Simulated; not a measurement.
**KTaF6: the band gap up the ladder of functionals**

An exercise on one series of results from a longer session: the logs are not shown, and one member is left open.

Code: an electronic-structure code. PAW datasets, plane waves. The values are computed, spin-unpolarised, and not measurements.

## The structure to begin with

The cell was relaxed beforehand with r2SCAN.

It is tetragonal, P4_2/mcm (No. 132); a = 5.264 Å, c = 9.673 Å in the conventional setting, 16.76 Å³ an atom. Near K stand 4 F at 2.60 Å; near Ta stand 6 F at 1.90–1.91 Å; near F stand 1 Ta at 1.91 Å; near F stand 1 Ta at 1.90 Å and 1 K at 2.60 Å.

The structure in full:

```cif
data_structure
_symmetry_space_group_name_H-M 'P 1'
_symmetry_Int_Tables_number 1
_cell_length_a 5.2644
_cell_length_b 5.2644
_cell_length_c 9.6733
_cell_angle_alpha 90.000
_cell_angle_beta 90.000
_cell_angle_gamma 90.000
_cell_volume 268.08
loop_
_atom_site_label
_atom_site_type_symbol
_atom_site_fract_x
_atom_site_fract_y
_atom_site_fract_z
_atom_site_occupancy
K1 K 0.00000 0.00000 0.00000 1
K2 K 0.00000 0.00000 0.50000 1
Ta1 Ta 0.50000 0.50000 0.25000 1
Ta2 Ta 0.50000 0.50000 0.75000 1
F1 F 0.24284 0.24284 0.25000 1
F2 F 0.75716 0.75716 0.25000 1
F3 F 0.24284 0.75716 0.75000 1
F4 F 0.75716 0.24284 0.75000 1
F5 F 0.31792 0.68206 0.11183 1
F6 F 0.68208 0.31794 0.11183 1
F7 F 0.68206 0.68208 0.88817 1
F8 F 0.31792 0.31794 0.61183 1
F9 F 0.31794 0.31792 0.88817 1
F10 F 0.68208 0.68206 0.61183 1
F11 F 0.68206 0.31792 0.38817 1
F12 F 0.31794 0.68208 0.38817 1
```

The first run:

The input, input.yaml:

```yaml
crystal:
  lattice:
    - [5.2644034301, 0.0, 0.0]
    - [0.0, 5.2644034301, 0.0]
    - [0.0, 0.0, 9.6732643248]
  atoms:
    - { symbol: K, position: [0.0, 0.0, 0.0] }
    - { symbol: K, position: [0.0, 0.0, 0.5] }
    - { symbol: Ta, position: [0.5, 0.5, 0.25] }
    - { symbol: Ta, position: [0.5, 0.5, 0.75] }
    - { symbol: F, position: [0.2428400176, 0.2428400176, 0.25] }
    - { symbol: F, position: [0.7571599824, 0.7571599824, 0.25] }
    - { symbol: F, position: [0.2428400176, 0.7571599824, 0.75] }
    - { symbol: F, position: [0.7571599824, 0.2428400176, 0.75] }
    - { symbol: F, position: [0.3179165521, 0.6820640777, 0.1118311366] }
    - { symbol: F, position: [0.6820834479, 0.3179359223, 0.1118311366] }
    - { symbol: F, position: [0.6820640777, 0.6820834479, 0.8881688634] }
    - { symbol: F, position: [0.3179165521, 0.3179359223, 0.6118311366] }
    - { symbol: F, position: [0.3179359223, 0.3179165521, 0.8881688634] }
    - { symbol: F, position: [0.6820834479, 0.6820640777, 0.6118311366] }
    - { symbol: F, position: [0.6820640777, 0.3179165521, 0.3881688634] }
    - { symbol: F, position: [0.3179359223, 0.6820834479, 0.3881688634] }
kpoints:
  mp_grid: { grid: [6, 6, 4] }
  band_path:
    path:
      - [[0.0, 0.0, 0.0], [4.820385032681e-52, 0.5, -6.739022910236e-68], [0.5, 0.5, -5.096093822035e-34], [0.0, 0.0, 0.0], [6.576955790834e-51, -5.673854358909e-85, 0.5], [-7.035323099814e-51, 0.5, 0.5], [0.5, 0.5, 0.5], [6.576955790834e-51, -5.673854358909e-85, 0.5]]
      - [[4.820385032681e-52, 0.5, -6.739022910236e-68], [-7.035323099814e-51, 0.5, 0.5]]
      - [[0.5, 0.5, -5.096093822035e-34], [0.5, 0.5, 0.5]]
    npoints: 10
hamiltonian:
  xc: pbe
scf:
  occupations: { method: fermi_dirac, width: 0.02 }
  n_extra_bands: 8
output:
  forces: true
  stress: true
  eigenvalues: true
```

Among the steps run: PBE band path; r2SCAN at the same geometry; HSE06 at the same geometry; PBE+SOC; Single point with PBE0.

One table of the session follows, with a row left open; its other results are not shown here.

| level | gap (eV) |
| --- | --- |
| PBE | 6.55 |
| r2SCAN | ? |
| HSE06 | 8.63 |
| PBE+SOC | 6.43 |
| PBE0 | 9.43 |

**Question.** Estimate the row for r2SCAN.

As computed: gap (eV): 7.10. In the column «gap (eV)» it lies between PBE (6.55) and HSE06 (8.63).

Meshes: PBE 6×6×4, r2SCAN 6×6×4, HSE06 4×4×2, PBE+SOC 6×6×4, PBE0 4×4×2

PBE reaches 76 % of the HSE06 value, and r2SCAN 82 %. PBE0 lies 0.80 eV above HSE06, which differs from it by screening the long-range exchange.

To keep in mind: Warnings in the runs' records: near symmetry operation missed by atoms, stress scf threshold loose, stress exchange threshold loose.

Time and hardware: 5 timed runs behind this (inputs of 16 atoms) took 21 s to 2.3 min of wall time each (median 38 s), on one NVIDIA H100 GPU, with 2 threads of AMD EPYC 7R13 (Zen 3). Among them: r2SCAN single point, 21 s; PBE band structure, 38 s; HSE06 single point, 78 s; PBE0 single point, 2.3 min. The times give a sense of scale, and aren't a controlled comparison. The hosts were shared, so the times are rough. The program was a development build.
